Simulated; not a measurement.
# Run, SbSBr

input.yaml

```yaml
crystal:
  lattice:
    - [8.201702, 0.0, 0.0]
    - [0.0, 9.728113, 0.0]
    - [0.0, 0.0, 3.945402]
  atoms:
    - { symbol: Br, position: [0.5132, 0.8232, 0.25] }
    - { symbol: Br, position: [0.4868, 0.1768, 0.75] }
    - { symbol: Br, position: [0.0132, 0.6768, 0.25] }
    - { symbol: Br, position: [0.9868, 0.3232, 0.75] }
    - { symbol: S, position: [0.837, 0.0482, 0.25] }
    - { symbol: S, position: [0.163, 0.9518, 0.75] }
    - { symbol: S, position: [0.337, 0.4518, 0.25] }
    - { symbol: S, position: [0.663, 0.5482, 0.75] }
    - { symbol: Sb, position: [0.1231, 0.1321, 0.25] }
    - { symbol: Sb, position: [0.8769, 0.8679, 0.75] }
    - { symbol: Sb, position: [0.6231, 0.3679, 0.25] }
    - { symbol: Sb, position: [0.3769, 0.6321, 0.75] }
  symmetry: { tolerance: 0.0003 }
kpoints:
  mp_grid: { grid: [3, 3, 7], shift: [0, 0, 0] }
  band_path:
    path:
      - [0.0, 0.0, 0.0]
      - [0.5, 0.0, 0.0]
      - [0.5, 0.0, 0.5]
      - [0.0, 0.0, 0.5]
      - [0.0, 0.0, 0.0]
      - [0.0, -0.5, 0.0]
      - [0.5, -0.5, 0.0]
      - [0.5, -0.5, 0.5]
      - [0.0, -0.5, 0.5]
      - [0.0, -0.5, 0.0]
      - [0.5, 0.0, 0.0]
    npoints: 6
magnetization:
  spin_polarized: false
scf:
  occupations: { method: fermi_dirac }
  lower_state_search: "off"
  max_iter: 200
hamiltonian:
  pseudopotentials: { kind: paw }
  xc: r2scan
basis:
  ecutwfc: 500
  fft_grid_basis: typed
output:
  forces: true
  stress: true
  eigenvalues: true
  bader: true
  populations: true
  elf: true
  write_potential: true
  volumetric_format: npy
  dos:
    e_range: [-12, 8]
    de: 0.05
    projected: { site_lists: { Br: [Br], S: [S], Sb: [Sb] } }
checkpoint:
  read: saved_state
```

The run starts from an earlier solution of this cell. 

Excerpt of what it printed:

```
Pseudopotentials: kind: paw
Pseudopotential: Br, paw, valence charge 7, recommended cutoff 500 eV (meta_gga), Br.paw
Pseudopotential: S, paw, valence charge 6, recommended cutoff 500 eV (meta_gga), S.paw
Pseudopotential: Sb, paw, valence charge 15, recommended cutoff 500 eV (meta_gga), Sb.paw
Functional definition: r2SCAN
  exchange = r2scan_x(k0 = k0, k1 = k1, a1 = a1)
  correlation = r2scan_c
Crystal: 12 atoms, lattice volume = 314.792 Å³
Basis set: ecut = 500 eV, 7961 PW (Γ), exchange–correlation on 240×288×120 points (64 copies of the dense FFT grid, shifted against one another)
Bands: 68, of which v1, the nominal top of the filled ones, is band 56 counted from 1 (55 counted from 0)
Symmetry: 8 space group operations
Space group: Pnma (ITA 62), of the structure as read, at distance tolerance 2.0e-3 Å
k-points: 16 of 63
Initial density: read from a saved state, or passed on in memory by an earlier SCF of this step, an earlier step, the calling program or the single point that the run made first
Functional: x = r2scan, c = r2scan; τ floored in thin density (d = 2e-4 eV/Å³)
Free energy (F): -40797.1817 eV
Harris-Foulkes:  -40797.1817 eV  (|F-HF|=2.50e-8)
Internal energy: -40797.1817 eV  (E = F + TS)
E sigma→0 (E₀):  -40797.1817 eV
Entropy (-TS):    0.0000 eV (-0.003 meV/atom)
Fermi energy:    6.7806 eV
--- Per-component energies (eV) ---
  E_band       = -940.4190
  E_kinetic    = 1782.0499
  E_local      = -9067.9688  (includes V_loc(G=0)·N_el)
  E_nonlocal   = 1841.9164
  E_hartree    = 3877.9422
  E_xc         = -1877.1217
  E_vxc        = -1242.9875  (∫ρ·V_xc dr)
  E_paw        = -29919.6728  (= ΣΔE_a)
  E_vpaw       = -2076.9604  (= ΣTr[D̂ρ^β])
  E_aug_tail   = 0.0000  (compensation charges beyond the density's cutoff)
  E_vtau       = 67.6432  (kinetic-family band-sum trace: ∫τ·v_τ [+ j·A + Jᵃ·Aᵃ] dr)
  E_ewald      = -7435.2792
  E_core_change = 0.9523  (= ΣΔE_core)
  E_smearing   =  0.0000  (= −TS)
--- Stress (GPa, compression-positive) ---
        1.7183       0.0000       0.0000
        0.0000       1.5375       0.0000
        0.0000       0.0000       1.2814
  P = ⅓ Tr σ = 1.5124 GPa (15.124 kbar)
```

Absolute energies hang on the potentials; compare differences alone.

Origin: a database entry at a rescaled volume.

Time and hardware: the run behind this (12 atoms in its input) took 2.3 min on one thread (processor not recorded). The program was a development build.
